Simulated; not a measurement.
**Does relaxation matter for the field gradients of Th₃P₄?**

Start: a structure deposited in the COD, taken as it stands.

Space group I-43d (No. 220); a = 8.6000 Å.

| site | Wyckoff | site symmetry | x | y | z |
| --- | --- | --- | --- | --- | --- |
| Th | 12a | -4.. | 0.3750 | 0.0000 | 0.2500 |
| P | 16c | .3. | 0.0830 | 0.0830 | 0.0830 |

One atom of each set is listed; the run and its k-mesh use a cell of 14 atoms with edges of 7.45, 7.45, 7.45 Å.

All values are calculated (DFT, PBE, plane waves and PAW, scalar-relativistic, 420 eV cutoff, Γ-centred 5×5×5 k-points, Fermi–Dirac smearing 0.02 eV), not measured.

The largest force at the start is 0.32 eV/Å. Relaxing the ions at fixed cell moves them by 0.056 Å at most (atom 12, P) and 0.042 Å rms. End positions:

Th (0.3750, 0.0000, 0.2500)
P (0.0793, 0.0793, 0.0793)

| site | moved (Å) | first shell before | first shell after | V_zz before (10²¹ V/m²) | η before |
| --- | --- | --- | --- | --- | --- |
| Th | 0.000 | 8 P at 2.97–2.98 Å | 8 P at 2.94–3.01 Å | -5.09 | 0.00 |
| P | 0.056 | 6 Th at 2.97–2.98 Å | 6 Th at 2.94–3.01 Å | -0.74 | 0.00 |

Question: How do the gradients change?

Answer: 

| site | V_zz after | η after | change of V_zz |
| --- | --- | --- | --- |
| Th | 1.00 | 0.00 | +6.09 |
| P | -0.60 | 0.00 | +0.14 |

The largest change of V_zz is on Th, from -5.09 to 1.00. In per cent, |V_zz| changes by -19 on P (all sites that start above 0.5, bar those whose gradient vanishes or changes sign or whose main axis turns by over 40°). V_zz changes sign on Th (same axis).

Spin–orbit coupling is left out, which shifts gradients on Th by tens of per cent. With a gap of 0.2 eV on this mesh, small gradients can still move by 0.1 × 10²¹ V/m² or more as the k-mesh gets denser.

Timing: of two timed runs behind this (inputs of 14 atoms), the shorter took 19 s of wall time and the longer 41 s, on one thread of Intel Xeon 6975P-C (Granite Rapids). Launch command: `dft run input.yaml --threads 1 --pin off --max-ram 3072MiB --backend cpu --events-out ev --progress --plain --runs-dir out`. The hosts were shared, so the times are rough. The program was a development build.
